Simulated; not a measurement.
# Energies and gaps of 2 cells of SiS2

2 cells of SiS2 were relaxed with r2SCAN. Computed values for non-magnetic cells; some structures come from databases, others from prototypes and may be hypothetical.

fluorite:
```cif
data_structure
_symmetry_space_group_name_H-M 'Fm-3m'
_symmetry_Int_Tables_number 225
_cell_length_a 5.8939
_cell_length_b 5.8939
_cell_length_c 5.8939
_cell_angle_alpha 90.000
_cell_angle_beta 90.000
_cell_angle_gamma 90.000
_cell_volume 204.75
loop_
_atom_site_label
_atom_site_type_symbol
_atom_site_symmetry_multiplicity
_atom_site_Wyckoff_symbol
_atom_site_fract_x
_atom_site_fract_y
_atom_site_fract_z
_atom_site_occupancy
Si1 Si 4 a 0.00000 0.00000 0.00000 1
S1 S 8 c 0.25000 0.75000 0.75000 1
```

database I-42d (6 atoms):
```cif
data_structure
_symmetry_space_group_name_H-M 'I-42d'
_symmetry_Int_Tables_number 122
_cell_length_a 5.5571
_cell_length_b 5.5571
_cell_length_c 8.6906
_cell_angle_alpha 90.000
_cell_angle_beta 90.000
_cell_angle_gamma 90.000
_cell_volume 268.38
loop_
_atom_site_label
_atom_site_type_symbol
_atom_site_symmetry_multiplicity
_atom_site_Wyckoff_symbol
_atom_site_fract_x
_atom_site_fract_y
_atom_site_fract_z
_atom_site_occupancy
Si1 Si 4 a 0.00000 0.00000 0.00000 1
S1 S 8 d 0.21751 0.25000 0.12500 1
```

Energies are counted from the lowest cell, each relaxed with the functional named (k spacing about 0.3 1/Å); gaps are on the r2SCAN cells (d direct, i indirect).
```json
{"structure": "fluorite", "space group": "Fm-3m", "volume (Å³/atom)": "17.06", "E, r2SCAN (meV/atom)": "1257", "E, PBE (meV/atom)": "1065", "gap, PBE (eV)": "none (overlap 2.57)", "gap, r2SCAN (eV)": "none (overlap 2.64)"}
{"structure": "database I-42d (6 atoms)", "space group": "I-42d", "volume (Å³/atom)": "22.36", "E, r2SCAN (meV/atom)": "0", "E, PBE (meV/atom)": "0", "gap, PBE (eV)": "3.19 i (S₀–Γ (0.05) → Γ)", "gap, r2SCAN (eV)": "3.54 i (S₀–Γ (0.04) → Γ)"}
```

Among these cells the lowest with r2SCAN is database I-42d (6 atoms), 1257 meV an atom below the next, fluorite. Other structures, not computed here, could lie lower. PBE agrees on the lowest cell.

Where bands overlap the cell is a metal at that level, and these k meshes limit energies, forces and stress.

Where an edge lies off the special points, it is a point of the mesh or the k point where a search put PBE's edge or least direct gap, reused for the other functionals, whose own edges may lie a little apart; PBE's own value is read along its path and can be a few hundredths of an eV high.

Run times: 9 timed runs behind this (inputs of 3 to 6 atoms) needed 0.64 s to 1.7 min of wall time each (median 9.7 s), on 2 threads of AMD EPYC 7R13 (Zen 3) or Intel Xeon 6975P-C (Granite Rapids). For example: PBE band structure (2 runs), 0.64 to 9.7 s each; r2SCAN single point (2 runs), 1.2 to 11 s each; PBE relaxation (2 runs), 2.4 to 22 s each; r2SCAN relaxation (2 runs), 2.5 to 41 s each. Launch command of the longest: `dft run input.yaml --threads 2 --pin off --max-ram 29491MiB --backend cpu --events-out ev --progress --plain --runs-dir out`. This isn't a like-for-like benchmark. The hosts were shared, so the times are rough. The program was a development build.
